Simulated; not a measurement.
**Ti2GeC: relaxation of cell and atoms with PBEsol**

Crystal: Ti2GeC.

```
Ge Ti C
1.0
     3.08729    0.00000    0.00000
    -1.54365    2.67367    0.00000
     0.00000    0.00000   12.91561
Ge Ti C
2 4 2
Direct
  0.33333 0.66667 0.75000
  0.66667 0.33333 0.25000
  0.66667 0.33333 0.91066
  0.33333 0.66667 0.08934
  0.33333 0.66667 0.41066
  0.66667 0.33333 0.58934
  0.00000 0.00000 0.00000
  0.00000 0.00000 0.50000
```

The cell is a database's computed one.

```json
{"Program": "unnamed code", "Task": "relaxation of cell and atoms", "Functional": "PBEsol", "Potentials or basis": "built-in PAW", "Cutoff": "420 eV (not typed: the program's choice for these potentials)", "k mesh": "10 × 10 × 2", "Occupations": "fermi-dirac, width 0.05 eV", "Spin": "no spin polarisation", "Target pressure": "20 GPa", "Target pressure (GPa)": "20"}
```

* Relaxed volume: 11.82 Å³/atom
* Relaxed cell: a = 2.951 Å, b = 2.951 Å, c = 12.535 Å, α = 90.00°, β = 90.00°, γ = 120.00°
* Space group after relaxing (to 0.05 Å): P6_3/mmc (No. 194)
* Energy change on relaxing (the enthalpy is what falls): +63.4 meV/atom
* Ionic steps: 8
* Pressure after relaxing: 20.0 GPa
* Band gap on the k mesh: none (metal or under the smearing width)

Step by step:
| step | energy change (eV) | largest force (eV/Å) | volume (Å³) |
| --- | --- | --- | --- |
| 1 | 0.0000 | 0.2724 | 106.61 |
| 2 | 0.7773 | 0.7504 | 92.84 |
| 3 | 0.4508 | 0.0281 | 94.97 |
| 4 | 0.4934 | 0.0042 | 94.61 |
| 5 | 0.4981 | 0.0001 | 94.57 |
| 6 | 0.5045 | 0.0003 | 94.57 |
| 7 | 0.5071 | 0.0001 | 94.55 |
| 8 | 0.5071 | 0.0001 | 94.55 |

Final structure:
```
CELL_PARAMETERS angstrom
2.95122 0.00000 0.00000
-1.47561 2.55583 0.00000
0.00000 0.00000 12.53512
ATOMIC_POSITIONS crystal
Ge 0.33333 0.66667 0.75000
Ge 0.66667 0.33333 0.25000
Ti 0.66667 0.33333 0.90879
Ti 0.33333 0.66667 0.09121
Ti 0.33333 0.66667 0.40879
Ti 0.66667 0.33333 0.59121
C 0.00000 0.00000 0.00000
C 0.00000 0.00000 0.50000
```

Levels at points of the mesh, in eV from the Fermi level:
```
             k point  band 39  band 40  band 41  band 42  band 43  band 44  band 45  band 46
  (0.00, 0.00, 0.00)    -0.18     0.40     0.66     0.66     0.74     0.74     1.51     1.51
 (0.00, 0.00, -0.50)     0.16     0.16     0.70     0.70     0.70     0.70     1.64     1.64
 (0.00, -0.50, 0.00)    -2.30    -2.07    -1.84    -1.74     1.14     1.93     2.42     2.45
(0.00, -0.50, -0.50)    -2.18    -2.18    -1.77    -1.77     1.51     1.51     2.25     2.25
```

Wall time 31 s on 4 threads of Arm Neoverse V1, on a shared host, peak memory 0.57 GiB.

Caveat: the plane-wave basis is chosen anew once the cell has moved, so the energies of steps on either side of that aren't comparable; the PAW data sets come from PBE, with cores solved anew for the run's functional, which leaves a small shift of forces and pressure.
